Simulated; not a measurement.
**Ionic part of the dielectric constant of BP at 5 GPa, mode by mode**

Method: DFT PBE, scalar-relativistic, plane waves, PAW. Settings: 420 eV plane-wave cutoff, Γ-centred 12×12×6 mesh, fixed occupations. No spin polarisation. Phonons by linear response, acoustic sum rule imposed.

The structure is hexagonal, space group P6_3mc (No. 186). Conventional cell: a = 3.168 Å, b = 3.168 Å, c = 5.256 Å, α = 90.00°, β = 90.00°, γ = 120.00°. B (site symmetry 3m) is surrounded by 4 P at 1.95 to 1.97 Å. P (site symmetry 3m) has 4 B at 1.95 to 1.97 Å as nearest neighbours.

Other phases may be more stable at this pressure. The run warned that the force constants aren't converged on this k mesh, so the frequencies and all that is formed from them are rough. The bands were filled as in an insulator; under compression the gap may have closed between mesh points.

The primitive cell has V = 45.69 Å³ and ε∞,yy = 8.928. Each polar mode adds Δε = (4.92064×10⁷/V)·S/ν² along y, with S its oscillator strength in e²/amu, ν in cm⁻¹ and V in Å³.

Question: From these modes, find each Δε and ε0,yy.
```
ν (cm⁻¹) S_yy (e²/amu)
   819.8        0.09298
```

Answer:
```json
{"ν (cm⁻¹)": "819.8", "Δε": "0.15"}
```

The sum is 0.149, so ε0,yy = 9.08; the run's tensor has 9.08.

Question: Where do the longitudinal modes lie for a wave vector along y?

Answer: At 827 cm⁻¹. The Lyddane–Sachs–Teller product Π(ν_LO/ν_TO)² = 1.02 matches ε0/ε∞ = 1.02.

This wurtzite form isn't the usual stable structure of the compound at low pressure.

Cost: 1 run of about 0.92 core-minutes, on AMD EPYC 9R45 (Zen 5) (shared hosts).